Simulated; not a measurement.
**How the equilibrium volume moves from PBE to PBEsol, PBEsol-D4**

Computed equilibrium volume (Å³/atom) at each level. Volumes are each level's own minimum, from an equation of state or a relaxation of the cell. Not every cell is the stable form of its formula. Spin polarisation and spin-orbit coupling are off unless named.

- PBE: unnamed code (all-electron LAPW, scalar-relativistic); k meshes of 343 to 1728 points
- PBEsol: unnamed code (all-electron LAPW, scalar-relativistic); k meshes of 343 to 1728 points
- PBEsol-D4: unnamed code (all-electron LAPW, scalar-relativistic); k meshes of 343 to 1728 points

```csv
crystal,PBE,PBEsol,PBEsol-D4
MgO (Fm-3m),9.625,9.358,9.255
TiC (Fm-3m),10.168,9.891,9.787
SiC (F-43m),10.502,10.335,10.220
AlN (F-43m),10.666,10.479,10.344
TaN (Fm-3m),10.774,10.470,10.382
Pt (Fm-3m),15.652,15.045,14.822
Al (Fm-3m),16.511,16.203,15.839
Si (Fd-3m),20.455,20.044,19.752
GaP (F-43m),20.861,20.103,19.686
ZnSe (F-43m),23.558,22.352,21.919
CdS (F-43m),26.035,24.711,24.256
CdSe (F-43m),29.754,28.141,27.581
Pb (Fm-3m),31.884,29.942,29.160
HgTe (F-43m),36.818,34.506,33.728
```

How do the values move from PBE?

PBEsol lies below PBE in 14 of 14 crystals, with a median shift of -3.2 % (-6.3 % for HgTe to -1.6 % for SiC). PBEsol-D4 lies below PBE in 14 of 14 crystals, with a median shift of -4.7 % (-8.5 % for Pb to -2.7 % for SiC). The figures use the values as printed. Spin-orbit coupling, where left out, moves volumes and moduli of the heaviest elements a little. Meshes of this size aren't converged for the metals. Columns can differ in task and smearing within a row, which adds scatter of its own. Where several set-ups ran one level, the entry is one near their median; a run lay far from it for Pb, AlN.

PBEsol's contraction relative to PBE is largest in soft lattices such as HgTe, CdSe, CdS and ZnSe, and small in stiff SiC, MgO and TiC. Its weaker gradient enhancement of exchange reduces the energy gained by pulling atoms apart, and a compliant lattice turns the resulting inward pressure into a larger volume change. Compliance isn't the whole story: soft Al shrinks less than MgO, while stiff Pt shrinks more. The density gradients where valence and outer core shells overlap probably matter too, being weak in nearly-free-electron Al and stronger where filled or nearly filled d shells lie close to the valence region.

D4 adds a further contraction in every row, but this isn't automatically an improvement. For Si, PBEsol is already close to the measured volume, and the shift from 20.044 to 19.752 makes the crystal too compact. The likely cause is partial double counting, since PBEsol already describes much of the short- and medium-range attraction that the damped dispersion term supplies again.

Wall time of the runs: PBEsol cell relaxation (11 runs), 5.2 to 49 s each; PBEsol+D4 cell relaxation (14 runs), 4.3 to 72 s each; PBE cell relaxation (5 runs), 8.4 s to 2.2 min each; PBEsol equation of state (3 runs), 21 s to 3 min each; PBE equation of state (9 runs), 11 s to 2.6 min each. They ran on one thread of various AMD EPYC, Arm Neoverse and Intel Xeon processors. The times give a sense of scale, and aren't a controlled comparison. The hosts were shared, so the times are rough. The program was a development build.
